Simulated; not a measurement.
# GeS (Fm-3m) at 2 levels of theory

One geometry, relaxed with PBE; plane waves with PAW potentials, scalar-relativistic. No spin polarisation. Gaps are the least over mesh and band path; pressure is positive in compression.

```
Ge S
1.0
     0.00000    2.71798    2.71798
     2.71798    0.00000    2.71798
     2.71798    2.71798    0.00000
Ge S
1 1
Direct
  0.00000 0.00000 0.00000
  0.50000 0.50000 0.50000
```

```
level  cutoff (eV)    k mesh  gap (eV)  pressure (GPa)
  PBE          420  12×12×12      0.08             0.0
```

Problem. What comes out on the same cell with r2SCAN?

Solution.
```
 level  cutoff (eV)    k mesh  gap (eV)  pressure (GPa)
r2SCAN          500  12×12×12      0.01            -1.5
```

Another cell of GeS relaxed alike, in Pnma, lies 56 meV/atom lower, so this cell isn't the stable form at this level.

It was reached by relaxing an invented guess, and it needn't be the stable form of this composition.

Timing: 4 of the runs behind this (inputs of 2 to 8 atoms) took 2.5 to 17 s of wall time each, on one thread of AMD EPYC 9R45 (Zen 5). The hosts were shared with other jobs. The program was a development build.
